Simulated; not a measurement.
Crystal: LaC2.

```
La C
1.0
    -1.96700    1.96700    3.28600
     1.96700   -1.96700    3.28600
     1.96700    1.96700   -3.28600
La C
1 2
Direct
  0.00000 0.00000 0.00000
  0.59700 0.59700 0.00000
  0.40300 0.40300 0.00000
```

```yaml
Program: an electronic-structure code
Task: relaxation of cell and atoms
Functional: RPBE
Dispersion: D3(BJ)
Potentials_or_basis: built-in PAW
Cutoff: "420 eV (not typed: the program's choice for these potentials)"
k_mesh: 10 × 10 × 10
Occupations: fermi-dirac, width 0.05 eV
Spin: no spin polarisation
```

At the start: volume 16.95 Å³/atom.

Task: Where does the relaxation end?

Result: It ends after 9 steps and the volume is 14.40 Å³/atom (-15.0 %); space group I4/mmm (No. 139, to 0.05 Å).

The path:
| step | energy change (eV) | largest force (eV/Å) | volume (Å³) |
| --- | --- | --- | --- |
| 1 | 0.0000 | 1.5254 | 50.86 |
| 2 | -0.4497 | 0.1302 | 44.15 |
| 3 | -0.4667 | 0.0481 | 42.89 |
| 4 | -0.4682 | 0.0312 | 43.29 |
| 5 | -0.4682 | 0.0108 | 43.25 |
| 6 | -0.4682 | 0.0000 | 43.26 |
| 7 | -0.4642 | 0.0034 | 43.26 |
| 8 | -0.4643 | 0.0001 | 43.20 |
| 9 | -0.4642 | 0.0002 | 43.20 |

Final structure:
```yaml
crystal:
  lattice:
    - [-1.84683, 1.84683, 3.16669]
    - [1.84683, -1.84683, 3.16669]
    - [1.84683, 1.84683, -3.16669]
  atoms:
    - { symbol: La, position: [0.00000, 0.00000, 0.00000] }
    - { symbol: C, position: [0.60183, 0.60183, 0.00000] }
    - { symbol: C, position: [0.39817, 0.39817, 0.00000] }
```

Caveat: the volume moved by over 15 %; the plane-wave basis is chosen anew once the cell has moved, so the energies of steps on either side of that aren't comparable; the volume moved by -15 % from the deposited cell, more than functionals usually miss; the PAW data sets come from PBE, with cores solved anew for the run's functional, which leaves a small shift of forces and pressure.

The RPBE+D3(BJ) cell relaxation behind this (3 atoms in its input) took 15 s (wall time) on 2 threads of Intel Xeon Platinum 8488C (Sapphire Rapids), with a peak memory of 0.45 GiB. The command was `dft run input.yaml --threads 2 --pin off --max-ram 5632MiB --backend cpu --events-out ev --progress --plain --runs-dir out`. The host was shared, so the time is rough. The program was a development build.
